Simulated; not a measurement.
**SnSO4: a single-point run**

Wanted: field gradients for SnSO4.

Computed with an electronic-structure code (DFT, PBE, plane-wave PAW, default files, scalar-relativistic, unless a step's input says otherwise).

### Step 1. The structure to begin with

Symmetry: Pnma, No. 62, orthorhombic system. Conventional cell: a = 8.799 Å, b = 5.319 Å, c = 7.115 Å, α = 90.00°, β = 90.00°, γ = 90.00°. Sn (site symmetry m) is surrounded by 3 O at 2.34 to 2.40 Å. Around S (site symmetry m) lie 4 O at 1.50 to 1.52 Å. Around O (site symmetry m) lie 1 S at 1.51 Å. Around O (site symmetry m) lie 1 S at 1.50 Å. O (site symmetry 1) is surrounded by 1 S at 1.52 Å.

Coordinates:

```cif
data_structure
_symmetry_space_group_name_H-M 'P 1'
_symmetry_Int_Tables_number 1
_cell_length_a 8.7990
_cell_length_b 5.3190
_cell_length_c 7.1150
_cell_angle_alpha 90.000
_cell_angle_beta 90.000
_cell_angle_gamma 90.000
_cell_volume 333.00
loop_
_atom_site_label
_atom_site_type_symbol
_atom_site_fract_x
_atom_site_fract_y
_atom_site_fract_z
_atom_site_occupancy
Sn1 Sn 0.20800 0.25000 0.22200 1
Sn2 Sn 0.29200 0.75000 0.72200 1
Sn3 Sn 0.70800 0.25000 0.27800 1
Sn4 Sn 0.79200 0.75000 0.77800 1
S1 S 0.06900 0.25000 0.69400 1
S2 S 0.43100 0.75000 0.19400 1
S3 S 0.56900 0.25000 0.80600 1
S4 S 0.93100 0.75000 0.30600 1
O1 O 0.91700 0.25000 0.59700 1
O2 O 0.58300 0.75000 0.09700 1
O3 O 0.41700 0.25000 0.90300 1
O4 O 0.08300 0.75000 0.40300 1
O5 O 0.19400 0.25000 0.55000 1
O6 O 0.30600 0.75000 0.05000 1
O7 O 0.69400 0.25000 0.95000 1
O8 O 0.80600 0.75000 0.45000 1
O9 O 0.08800 0.02000 0.81900 1
O10 O 0.41200 0.98000 0.31900 1
O11 O 0.58800 0.48000 0.68100 1
O12 O 0.91200 0.52000 0.18100 1
O13 O 0.91200 0.98000 0.18100 1
O14 O 0.58800 0.02000 0.68100 1
O15 O 0.41200 0.52000 0.31900 1
O16 O 0.08800 0.48000 0.81900 1
```

### Step 2. The calculation

The input, input.yaml:

```yaml
crystal:
  lattice:
    - [8.799, 0.0, 0.0]
    - [0.0, 5.319, 0.0]
    - [0.0, 0.0, 7.115]
  atoms:
    - { symbol: Sn, position: [0.208, 0.25, 0.222] }
    - { symbol: Sn, position: [0.292, 0.75, 0.722] }
    - { symbol: Sn, position: [0.708, 0.25, 0.278] }
    - { symbol: Sn, position: [0.792, 0.75, 0.778] }
    - { symbol: S, position: [0.069, 0.25, 0.694] }
    - { symbol: S, position: [0.431, 0.75, 0.194] }
    - { symbol: S, position: [0.569, 0.25, 0.806] }
    - { symbol: S, position: [0.931, 0.75, 0.306] }
    - { symbol: O, position: [0.917, 0.25, 0.597] }
    - { symbol: O, position: [0.583, 0.75, 0.097] }
    - { symbol: O, position: [0.417, 0.25, 0.903] }
    - { symbol: O, position: [0.083, 0.75, 0.403] }
    - { symbol: O, position: [0.194, 0.25, 0.55] }
    - { symbol: O, position: [0.306, 0.75, 0.05] }
    - { symbol: O, position: [0.694, 0.25, 0.95] }
    - { symbol: O, position: [0.806, 0.75, 0.45] }
    - { symbol: O, position: [0.088, 0.02, 0.819] }
    - { symbol: O, position: [0.412, 0.98, 0.319] }
    - { symbol: O, position: [0.588, 0.48, 0.681] }
    - { symbol: O, position: [0.912, 0.52, 0.181] }
    - { symbol: O, position: [0.912, 0.98, 0.181] }
    - { symbol: O, position: [0.588, 0.02, 0.681] }
    - { symbol: O, position: [0.412, 0.52, 0.319] }
    - { symbol: O, position: [0.088, 0.48, 0.819] }
kpoints:
  mp_grid: { grid: [3, 5, 4] }
scf:
  occupations: { method: fixed }
  max_iter: 60
hamiltonian:
  xc: pbe
  pseudopotentials: { kind: paw }
output:
  forces: true
  stress: true
  populations: true
  efg:
    quadrupole_moments_barn: { Sn: -0.132, S: -0.0694, O: -0.02558 }
    contact_densities: true
```

The run is started by

```sh
$ dft run input.yaml --threads 1 --pin off --max-ram 3072MiB --backend cpu --events-out ev --progress --plain --runs-dir out
```

**Question.** How will this run end, and is anything wrong with its input?

The run converged and reported no error, with warnings (gradients without spin orbit). That alone doesn't make the input a sound one.

Fixed occupations are right only where a gap separates filled from empty bands at every k-point. This system has one (3.87 eV on the mesh), so they are sound here.

The occupations need no remedy; a run with other occupations serves as a check.

Run times: of two timed runs behind this (inputs of 24 atoms), the shorter took 66 s of wall time and the longer 67 s, on one thread of Arm Neoverse V2. The hosts were shared with other jobs. The program was a development build.
